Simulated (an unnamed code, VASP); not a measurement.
Given: the input of a run of VASP 6.6.1 on GaP.

Contents of INCAR:

```
PREC     = Accurate       # precision mode
ENCUT    = 600            # plane-wave cutoff, eV
EDIFF    = 1E-6           # SCF threshold, eV
ISMEAR   = -1             # smearing method
SIGMA    = 0.05           # smearing width, eV
LREAL    = F              # projectors in reciprocal space
LASPH    = T              # aspherical terms in the spheres
NELM     = 80             # most SCF steps
ALGO     = Normal         # electronic algorithm
ISIF     = 3              # what is computed and relaxed
LWAVE    = F              # write WAVECAR
LCHARG   = F              # write CHGCAR
GGA      = PS             # functional
IBRION   = 2              # ionic algorithm
NSW      = 80             # ionic steps
EDIFFG   = -0.005         # ionic threshold
```

File KPOINTS:

```
Automatic mesh
0
Gamma
  8 8 8
```

The input POSCAR:

```
GaP
1.0
    0.0000000000      2.7252500000      2.7252500000
    2.7252500000      0.0000000000      2.7252500000
    2.7252500000      2.7252500000      0.0000000000
Ga P
1 1
Direct
    0.0000000000      0.0000000000      0.0000000000
    0.7500000000      0.7500000000      0.7500000000
```

Potentials or basis: VASP PAW PBE potentials, release 64 (Ga_d, P).

Command:

```console
$ cat potpaw_PBE.64/Ga_d/POTCAR potpaw_PBE.64/P/POTCAR > POTCAR
$ mpirun -np 1 vasp_std > vasp.out
```

**Question.** Translate it to the unnamed code. Potentials there: all-electron LAPW, scalar-relativistic.

**Answer.** As run (the cutoff follows the program's own potentials):

Contents of input.yaml:

```yaml
crystal:
  lattice:
    - [0.0, 2.72525, 2.72525]
    - [2.72525, 0.0, 2.72525]
    - [2.72525, 2.72525, 0.0]
  atoms:
    - { symbol: Ga, position: [0.0, 0.0, 0.0] }
    - { symbol: P, position: [0.75, 0.75, 0.75] }
kpoints:
  mp_grid: { grid: [8, 8, 8] }
scf:
  occupations: { method: fermi_dirac, width: 0.05 }
hamiltonian:
  xc: pbesol
  pseudopotentials: { kind: all_electron, lapw: { basis_error: 0.001 } }
output:
  forces: true
  stress: true
relax:
  f_tol: 0.005
  max_steps: 60
  cell: {}
```

Potentials or basis: all-electron LAPW, scalar-relativistic.

Run with:

```sh
$ dft run input.yaml --threads 1 --pin off --max-ram 3072MiB --backend cpu --events-out ev --progress --plain --runs-dir out
```

Both were run:

|  | VASP | unnamed code | unnamed code less VASP |
| --- | --- | --- | --- |
| relaxed volume (Å³/atom) | 20.09 | 20.10 | +0.015 |
| relaxed cell length with the largest relative difference (Å) | 3.844 | 3.845 | +0.0010 |

The unnamed code ran all-electron here, so the differences hold the error of VASP's frozen core and of both bases.

Caveats: the PAW data sets were made with another functional, which shifts forces and pressure a little (VASP). A k mesh can miss the band edges. PBEsol gaps usually lie below the measured ones, often by a third to a half.

Run times:

|  | VASP | unnamed code |
| --- | --- | --- |
| wall time | not given | 25 s |
| run on | 1 core | 1 thread |
| processor | Intel Xeon Platinum 8259CL (Skylake/Cascade Lake) | Arm Neoverse V1 |
| launch command | `mpirun -np 1 vasp_std > vasp.out` | `dft run input.yaml --threads 1 --pin off --max-ram 3072MiB --backend cpu --events-out ev --progress --plain --runs-dir out` |

Each run was timed once on a shared host, so it is rough. The unnamed code's time covers its whole relaxation, of 4 steps. The unnamed code was a development build. These times show the scale of the cost.
